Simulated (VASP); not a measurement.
# NiO2 (P-3m1) in VASP: a series of runs

Aim: see how the results for NiO2 move with the level of theory and the settings. Levels: PBE, PBE+U. Tasks: single point.

Everything below comes from runs of VASP 6.6.1. Logs are shortened: lines on timing, memory, paths and dates and some standing lists are left out, and cuts for length are marked.

### Step 1. The crystal as given

Symmetry: P-3m1, No. 164, trigonal system. Conventional cell: a = 2.799 Å, b = 2.799 Å, c = 4.618 Å, α = 90.00°, β = 90.00°, γ = 120.00°. Ni (site symmetry -3m) is surrounded by 6 O at 1.88 Å. O (site symmetry 3m) is surrounded by 3 Ni at 1.88 Å.

The cell comes from a database or a generator and needn't be the stable form of this composition.

### Step 2. Single point, PBE, collinear spin, ferromagnetic start

Input file INCAR:

```
SYSTEM = NiO2
PREC = Accurate ; ENCUT = 700
EDIFF = 1E-6 ; ISMEAR = 0
SIGMA = 0.05 ; LREAL = .FALSE.
LASPH = .TRUE. ; NELM = 100
ALGO = Normal ; ISIF = 2
LWAVE = .FALSE. ; LCHARG = .FALSE.
ISPIN = 2 ; MAGMOM = 1 0 0
LORBIT = 11 ; LMAXMIX = 4
GGA = PE ; ADDGRID = .FALSE.
```

Input file KPOINTS:

```
regular mesh
0
G
  8 8 4
  0 0 0
```

Input file POSCAR:

```
NiO2
1.0
    2.7987818650      0.0000000000      0.0000000000
   -1.3993909325      2.4238161948      0.0000000000
    0.0000000000      0.0000000000      4.6182730000
Ni O
1 2
Direct
    0.0000000000      0.0000000000      0.5000000000
    0.3333333333      0.6666666667      0.2939610000
    0.6666666667      0.3333333333      0.7060390000
```

Potentials or basis: VASP PAW PBE potentials, release 64 (Ni, O).

On the command line:

```bash
$ cat potpaw_PBE.64/Ni/POTCAR potpaw_PBE.64/O/POTCAR > POTCAR
$ mpirun -np 1 vasp_std > vasp.out
```

OUTCAR:

```text
SYSTEM = NiO2
   PREC = Accurate
   ENCUT = 700
   EDIFF = 1E-6
   ISMEAR = 0
   LREAL = .FALSE.
   LASPH = .TRUE.
   NELM = 100
   ISIF = 2
   ISPIN = 2
   LORBIT = 11
   GGA = PE

 Found     35 irreducible k-points:

 Following reciprocal coordinates:
            Coordinates               Weight
  0.000000  0.000000  0.000000      1.000000
  0.125000  0.000000  0.000000      6.000000
  0.250000  0.000000  0.000000      6.000000
  0.375000  0.000000  0.000000      6.000000
  0.500000  0.000000  0.000000      3.000000
  0.125000  0.125000  0.000000      6.000000
   k-points           NKPTS =     35   k-points in BZ     NKDIM =     35   number of bands    NBANDS=     16
   number of dos      NEDOS =    301   number of ions     NIONS =      3
   total plane-waves  NPLWV =  23040
   dimension x,y,z NGX =    24 NGY =   24 NGZ =   40
   dimension x,y,z NGXF=    48 NGYF=   48 NGZF=   80
   ions per type =               1   2
   NGX,Y,Z   is equivalent  to a cutoff of  14.26, 14.26, 14.40 a.u.
   NGXF,Y,Z  is equivalent  to a cutoff of  28.51, 28.51, 28.80 a.u.
 SYSTEM =  NiO2
   PREC   = accura    normal or accurate (medium, high low for compatibility)
   ISTART =      0    job   : 0-new  1-cont  2-samecut
   ICHARG =      2    charge: 1-file 2-atom 10-const
   ISPIN  =      2    spin polarized calculation?
   LNONCOLLINEAR =      F non collinear calculations
   LSORBIT =      F    spin-orbit coupling
   LASPH  =      T    aspherical Exc in radial PAW
   ENCUT  =  700.0 eV  51.45 Ry    7.17 a.u.   6.04  6.04  9.96*2*pi/ulx,y,z
   NELM   =    100;   NELMIN=  2; NELMDL= -5     # of ELM steps
   EDIFF  = 0.1E-05   stopping-criterion for ELM
   LREAL  =      F    real-space projection
   EDIFFG = 0.1E-04   stopping-criterion for IOM
   NSW    =      0    number of steps for IOM
   IBRION =     -1    ionic relax: 0-MD 1-quasi-New 2-CG
   NFREE  =      0    steps in history (QN), initial steepest desc. (CG)
   ISIF   =      2    stress and relaxation
   ISYM   =      2    0-nonsym 1-usesym 2-fastsym
   POTIM  = 0.5000    time-step for ionic-motion
   TEBEG  =    0.0;   TEEND  =   0.0 temperature during run
   PSTRESS=    0.0 pullay stress
   NELECT =      22.0000    total number of electrons
   NUPDOWN=      -1.0000    fix difference up-down
   EMIN   =  10.00;   EMAX   =-10.00  energy-range for DOS
   EFERMI =   0.00;   METHOD = LEGACY
   ISMEAR =     0;   SIGMA  =   0.05  broadening in eV -4-tet -1-fermi 0-gaus
   EFERMI_NEDOS =   21; number of points for ismear=-14 and -15
   IALGO  =     38    algorithm
   IMIX   =      4    mixing-type and parameters
     AMIX     =   0.40;   BMIX     =  1.00
     AMIX_MAG =   1.60;   BMIX_MAG =  1.00
  volume/ion in A,a.u.               =      10.44        70.47
  Fermi-wavevector in a.u.,A,eV,Ry     =   1.455123  2.749783 28.808732  2.117382
  Thomas-Fermi vector in A             =   2.572194
   LORBIT       =     11    0 simple, 1 ext, 2 COOP (PROOUT), +10 PAW based schemes
   GGA     = PE    functional components
   LHFCALC =     F    Hartree Fock is set to
   AEXX    =    0.0000 exact exchange contribution
   IVDW    =     0    specifies the selected vdW correction
   LEPSILON=     F    determine dielectric tensor
   LRPA    =     F    only Hartree local field effects (RPA)
 spin polarized calculation
 Gauss-broadening in eV      SIGMA  =   0.05
  energy-cutoff  :      700.00
  volume of cell :       31.33
 maximum number of plane-waves:      1342
   NGX = 13   NGY = 13   NGZ = 19

 number of electron      22.0000005 magnetization       0.0000128

 number of electron      22.0000005 magnetization      -0.0000062

 Free energy of the ion-electron system (eV)
  ---------------------------------------------------
  ext. energy  EPLUGINS =         0.00000000
  ---------------------------------------------------
  free energy    TOTEN  =       -17.45651118 eV

  energy without entropy =      -17.45651118  energy(sigma->0) =      -17.45651118

 E-fermi :   2.8971     XC(G=0): -10.7885

 val. band max:        2.6797328149   @ k =   0.1250   0.0000   0.5000
 cond. band min:       3.6504139233   @ k =   0.2500   0.0000   0.2500
 fundamental gap:      0.9706811085
 Fermi energy:         2.8971068001

 spin component 1

 k-point     1 :       0.0000    0.0000    0.0000
  band No.  band energies     occupation
      1     -16.8511      1.00000
      2     -14.4485      1.00000
      3      -3.0410      1.00000
      4      -2.7122      1.00000
      5      -2.7122      1.00000
      6       0.5437      1.00000
[... 8 lines left out ...]
     15      13.9098      0.00000
     16      17.6949      0.00000

 k-point     2 :       0.1250    0.0000    0.0000
  band No.  band energies     occupation
      1     -16.6509      1.00000
      2     -14.4612      1.00000
      3      -2.8226      1.00000
      4      -2.7629      1.00000
      5      -2.5885      1.00000
      6      -0.0443      1.00000
[... 8 lines left out ...]
     15      14.6633      0.00000
     16      17.7050      0.00000

 k-point     3 :       0.2500    0.0000    0.0000
  band No.  band energies     occupation
      1     -16.1179      1.00000
      2     -14.5107      1.00000
      3      -2.8714      1.00000
      4      -2.2950      1.00000
      5      -2.2047      1.00000
      6      -1.3662      1.00000
[... 8 lines left out ...]
     15      16.1988      0.00000
     16      17.6964      0.00000

 k-point     4 :       0.3750    0.0000    0.0000
  band No.  band energies     occupation
      1     -15.4557      1.00000
      2     -14.6330      1.00000
      3      -3.3453      1.00000
      4      -2.0701      1.00000
      5      -2.0693      1.00000
      6      -1.2762      1.00000
[... 8 lines left out ...]
     15      16.5591      0.00000
     16      17.4662      0.00000

 k-point     5 :       0.5000    0.0000    0.0000
  band No.  band energies     occupation
      1     -14.9846      1.00000
      2     -14.8582      1.00000
      3      -3.7935      1.00000
      4      -2.0248      1.00000
      5      -1.7200      1.00000
      6      -1.1400      1.00000
[... 8 lines left out ...]
     15      16.1328      0.00000
     16      16.9228      0.00000

 k-point     6 :       0.1250    0.1250    0.0000
  band No.  band energies     occupation
      1     -16.2841      1.00000
      2     -14.4911      1.00000
      3      -2.8089      1.00000
      4      -2.4268      1.00000
      5      -2.3816      1.00000
      6      -0.8004      1.00000
[... 8 lines left out ...]
     15      15.8673      0.00000
     16      17.6986      0.00000

 [... further k-points ...]

 spin component 2

 k-point     1 :       0.0000    0.0000    0.0000
  band No.  band energies     occupation
      1     -16.8511      1.00000
      2     -14.4486      1.00000
      3      -3.0409      1.00000
      4      -2.7122      1.00000
      5      -2.7122      1.00000
      6       0.5438      1.00000
[... 8 lines left out ...]
     15      13.9099      0.00000
     16      17.6949      0.00000

 k-point     2 :       0.1250    0.0000    0.0000
  band No.  band energies     occupation
      1     -16.6509      1.00000
      2     -14.4612      1.00000
      3      -2.8226      1.00000
      4      -2.7628      1.00000
      5      -2.5885      1.00000
      6      -0.0442      1.00000
[... 8 lines left out ...]
     15      14.6634      0.00000
     16      17.7050      0.00000

 k-point     3 :       0.2500    0.0000    0.0000
  band No.  band energies     occupation
      1     -16.1179      1.00000
      2     -14.5107      1.00000
      3      -2.8713      1.00000
      4      -2.2950      1.00000
      5      -2.2047      1.00000
      6      -1.3662      1.00000
[... 8 lines left out ...]
     15      16.1989      0.00000
     16      17.6964      0.00000

 k-point     4 :       0.3750    0.0000    0.0000
  band No.  band energies     occupation
      1     -15.4557      1.00000
      2     -14.6330      1.00000
      3      -3.3452      1.00000
      4      -2.0701      1.00000
      5      -2.0694      1.00000
      6      -1.2761      1.00000
[... 8 lines left out ...]
     15      16.5592      0.00000
     16      17.4663      0.00000

 k-point     5 :       0.5000    0.0000    0.0000
  band No.  band energies     occupation
      1     -14.9846      1.00000
      2     -14.8582      1.00000
      3      -3.7935      1.00000
      4      -2.0248      1.00000
      5      -1.7200      1.00000
      6      -1.1400      1.00000
[... 8 lines left out ...]
     15      16.1328      0.00000
     16      16.9228      0.00000

 k-point     6 :       0.1250    0.1250    0.0000
  band No.  band energies     occupation
      1     -16.2841      1.00000
      2     -14.4911      1.00000
      3      -2.8089      1.00000
      4      -2.4267      1.00000
      5      -2.3816      1.00000
      6      -0.8003      1.00000
[... 8 lines left out ...]
     15      15.8673      0.00000
     16      17.6987      0.00000

 [... further k-points ...]

------------------------ aborting loop because EDIFF is reached ----------------------------------------

  FORCE on cell =-STRESS in cart. coord.  units (eV):
  Direction    XX          YY          ZZ          XY          YZ          ZX
  --------------------------------------------------------------------------------------
  -------------------------------------------------------------------------------------
  Total        0.8142421      0.8142421      0.2923441      0.0000000      0.0000000     -0.0000000
  in kB       41.6404879     41.6404879     14.9505308      0.0000000      0.0000000     -0.0000000
  external PRESSURE =      32.7438355 kB  Pullay stress =       0.0000000 kB

 VOLUME and BASIS-vectors are now :
 -----------------------------------------------------------------------------
  energy-cutoff  :      700.00
  volume of cell :       31.33
      direct lattice vectors                 reciprocal lattice vectors
     2.798781865  0.000000000  0.000000000     0.357298299  0.206286269  0.000000000
    -1.399390933  2.423816195  0.000000000     0.000000000  0.412572538  0.000000000
     0.000000000  0.000000000  4.618273000     0.000000000  0.000000000  0.216531158

 POSITION                                       TOTAL-FORCE (eV/Angst)
 -----------------------------------------------------------------------------------
      0.00000      0.00000      2.30914         0.000000      0.000000      0.000000
     -0.00000      1.61588      1.35759        -0.000000      0.000000     -0.020710
      1.39939      0.80794      3.26068         0.000000     -0.000000      0.020710
 -----------------------------------------------------------------------------------
    total drift:                               -0.000000      0.000000      0.000000

  FREE ENERGIE OF THE ION-ELECTRON SYSTEM (eV)
  ---------------------------------------------------
  free  energy   TOTEN  =       -17.4565111808 eV

  energy  without entropy=      -17.4565111808  energy(sigma->0) =      -17.45651118

 total charge

# of ion       s       p       d       tot
------------------------------------------
    1        0.504   0.800   8.204   9.509
    2        1.590   3.326   0.000   4.916
    3        1.590   3.326   0.000   4.916
--------------------------------------------------
tot          3.684   7.452   8.204  19.340

 magnetization (x)

# of ion       s       p       d       tot
------------------------------------------
    1        0.000  -0.000   0.000   0.000
    2       -0.000  -0.000   0.000  -0.000
    3       -0.000  -0.000   0.000  -0.000
--------------------------------------------------
tot         -0.000  -0.000   0.000  -0.000
```

Run time: 52 s. Hardware: 1 thread of Intel Xeon Platinum 8375C at 2.90GHz (Ice Lake), shared host; peak memory 0.2 GiB.

The run converged, but some of its settings lie outside the range that counts as converged, so its numbers aren't taken as properties of the crystal.

What came out:

```
Free energy                                           : -17.4565 eV
Pressure                                              : 3.3 GPa
Largest force                                         : 0.021 eV/Å
Band gap on the k mesh                                : 0.97 eV, indirect (least direct gap 1.16 eV)
Net moment                                            : 0.00 μB per cell
Valence electrons inside the program's atomic spheres : Ni 9.51; O 4.92
```

### Step 3. Single point, PBE, collinear spin, ferromagnetic start

INCAR is that of step 2.

KPOINTS is that of step 2.

Input file POSCAR:

```
NiO2
1.0
    2.7987818650      0.0000000000      0.0000000000
   -1.3993909325      2.4238161948      0.0000000000
    0.0000000000      0.0000000000      4.6182730000
Ni O
1 2
Direct
    0.0014960000      0.0073980000      0.4971890000
    0.3507170000      0.6562750000      0.3013340000
    0.6757800000      0.3073670000      0.7133600000
```

Potentials or basis: VASP PAW PBE potentials, release 64 (Ni, O).

On the command line:

```bash
$ cat potpaw_PBE.64/Ni/POTCAR potpaw_PBE.64/O/POTCAR > POTCAR
$ mpirun -np 1 vasp_std > vasp.out
```

Wall time 3.1 min (1 thread of Intel Xeon Platinum 8375C at 2.90GHz (Ice Lake), shared host); peak memory 0.29 GiB.

The run converged, but some of its settings lie outside the range that counts as converged, so its numbers aren't taken as properties of the crystal.

What came out:

```yaml
Free_energy: -17.3171 eV
Pressure: 5.1 GPa
Largest_force: 2.599 eV/Å
Band_gap_on_the_k_mesh: 0.88 eV, indirect (least direct gap 1.09 eV)
Net_moment: 0.00 μB per cell
Valence_electrons_inside_the_program's_atomic_spheres: Ni 9.53; O 4.94, 4.90
```

### Step 4. Single point, PBE, collinear spin, ferromagnetic start

Changes to INCAR since step 3:

```diff
@@ -1,3 +1,3 @@
 SYSTEM = NiO2
-PREC = Accurate ; ENCUT = 700
+PREC = Accurate ; ENCUT = 550
 EDIFF = 1E-6 ; ISMEAR = 0
```

Input file KPOINTS:

```
regular mesh
0
G
  9 9 5
  0 0 0
```

Input file POSCAR:

```
NiO2
1.0
    2.7987818650      0.0000000000      0.0000000000
   -1.3993909325      2.4238161948      0.0000000000
    0.0000000000      0.0000000000      4.6182730000
Ni O
1 2
Direct
    0.0000000000      0.0000000000      0.5000000000
    0.3333333333      0.6666666667      0.2939610000
    0.6666666667      0.3333333333      0.7060390000
```

On the command line:

```bash
$ cat potpaw_PBE.64/Ni/POTCAR potpaw_PBE.64/O/POTCAR > POTCAR
$ mpirun -np 1 vasp_std > vasp.out
```

Run time: 58 s. Hardware: 1 thread of Intel Xeon Platinum 8375C at 2.90GHz (Ice Lake), shared host; peak memory 0.19 GiB.

These settings aren't checked as converged: the numbers below hold their error.

What came out:

```yaml
Free_energy: -17.4493 eV
Pressure: 3.7 GPa
Largest_force: 0.030 eV/Å
Band_gap_on_the_k_mesh: 1.09 eV, indirect (least direct gap 1.24 eV)
Net_moment: 0.00 μB per cell
Valence_electrons_inside_the_program's_atomic_spheres: Ni 9.51; O 4.92
```

Caveat: an odd mesh through Γ misses points on the zone boundary, where band edges often lie.

### Step 5. Single point, PBE, collinear spin, ferromagnetic start

INCAR is that of step 4.

KPOINTS is that of step 4.

Input file POSCAR:

```
NiO2
1.0
    2.7987818650      0.0000000000      0.0000000000
   -1.3993909325      2.4238161948      0.0000000000
    0.0000000000      0.0000000000      4.6182730000
Ni O
1 2
Direct
    0.0014960000      0.0073980000      0.4971890000
    0.3507170000      0.6562750000      0.3013340000
    0.6757800000      0.3073670000      0.7133600000
```

On the command line:

```bash
$ cat potpaw_PBE.64/Ni/POTCAR potpaw_PBE.64/O/POTCAR > POTCAR
$ mpirun -np 1 vasp_std > vasp.out
```

Wall time 4.2 min (1 thread of Intel Xeon Platinum 8375C at 2.90GHz (Ice Lake), shared host); peak memory 0.3 GiB.

These settings aren't checked as converged: the numbers below hold their error.

Results:

```
Free energy                                           : -17.3097 eV
Pressure                                              : 5.4 GPa
Largest force                                         : 2.601 eV/Å
Band gap on the k mesh                                : 1.00 eV, indirect (least direct gap 1.15 eV)
Net moment                                            : 0.00 μB per cell
Valence electrons inside the program's atomic spheres : Ni 9.53; O 4.94, 4.90
```

Caveat: an odd mesh through Γ misses points on the zone boundary, where band edges often lie.

### Step 6. Single point, PBE+U

Input file INCAR:

```
PREC = Accurate ; ENCUT = 520
EDIFF = 1E-7 ; ISMEAR = -1
SIGMA = 0.05 ; LREAL = F
LASPH = T ; NELM = 100
ALGO = Fast ; ISIF = 2
LWAVE = F ; LCHARG = F
LMAXMIX = 4 ; LDAU = T
LDAUTYPE = 2 ; LDAUL = 2 -1
LDAUU = 6 0 ; LDAUJ = 0 0
LDAUPRINT = 1 ; GGA = PE
```

Input file KPOINTS:

```
Automatic mesh
0
Gamma
  7 4 5
```

Input file POSCAR:

```
NiO2
1.0
    1.3993909325      2.4238161948      0.0000000000
   -4.1981727975      2.4238161948      0.0000000000
    0.0000000000      0.0000000000      4.6182730000
Ni O
2 4
Direct
    0.0000000000      0.0000000000      0.5000000000
    0.5000000000      0.5000000000      0.5000000000
    0.5000000000      0.1666666667      0.2939610000
    0.0000000000      0.6666666667      0.2939610000
    0.5000000000      0.8333333333      0.7060390000
    0.0000000000      0.3333333333      0.7060390000
```

Potentials or basis: VASP PAW PBE potentials, release 64 (Ni, O).

On the command line:

```bash
$ cat potpaw_PBE.64/Ni/POTCAR potpaw_PBE.64/O/POTCAR > POTCAR
$ mpirun -np 1 vasp_std > vasp.out
```

Run time: 2.3 min. Hardware: 1 thread of Intel Xeon Platinum 8488C (Sapphire Rapids), shared host; peak memory 0.2 GiB.

It converged, with:

| Property | Result |
| --- | --- |
| Free energy | -28.4993 eV |
| Pressure | -4.6 GPa |
| Largest force | 0.388 eV/Å |
| Band gap on the k mesh | 1.28 eV |

Forces in eV/Å, atoms in the order of the input:
```
Ni   0.000  0.000  0.000
Ni   0.000  0.000  0.000
O    0.000  0.000  0.388
O    0.000  0.000  0.388
O    0.000  0.000 -0.388
O    0.000  0.000 -0.388
```

Stress tensor (GPa, compression positive):
```
-5.76 -0.01  0.00
-0.01 -5.77  0.00
 0.00  0.00 -2.23
```

Levels at points of the mesh, in eV from the valence-band top:
| k point | band 18 | band 19 | band 20 | band 21 | band 22 | band 23 | band 24 | band 25 | band 26 |
| --- | --- | --- | --- | --- | --- | --- | --- | --- | --- |
| (0.00, 0.00, 0.00) | -1.63 | -1.41 | -0.52 | -0.52 | -0.20 | 1.87 | 2.50 | 2.52 | 2.52 |
| (0.00, 0.50, 0.00) | -1.32 | -0.94 | -0.94 | -0.19 | -0.19 | 1.58 | 1.58 | 2.42 | 2.42 |

Eigenvalues of the final occupation matrices:
| site | spin | trace | eigenvalues |
| --- | --- | --- | --- |
| site 1 d | 1 | 4.20 | 0.61 0.61 0.99 1.00 1.00 |
| site 1 d | 2 | 4.20 | 0.61 0.61 0.99 1.00 1.00 |
| site 2 d | 1 | 4.20 | 0.61 0.61 0.99 1.00 1.00 |
| site 2 d | 2 | 4.20 | 0.61 0.61 0.99 1.00 1.00 |

Caveat: an odd mesh through Γ misses points on the zone boundary, where band edges often lie.

### Step 7. The reference run

An earlier run on the cell as given: functional PBE; potentials or basis VASP PAW PBE potentials, release 64 (Ni, O); cutoff 520 eV; k mesh 11 × 11 × 6; occupations fermi-dirac, width 0.05 eV; collinear spin, ferromagnetic start; starting moments [1.0, 0.0, 0.0] μB.

- Pressure: 3.6 GPa
- Largest force: 0.031 eV/Å
- Band gap on the k mesh: 0.93 eV, indirect (least direct gap 1.19 eV)
- Net moment: 0.00 μB per cell
- Valence electrons inside the program's atomic spheres: Ni 9.51; O 4.92
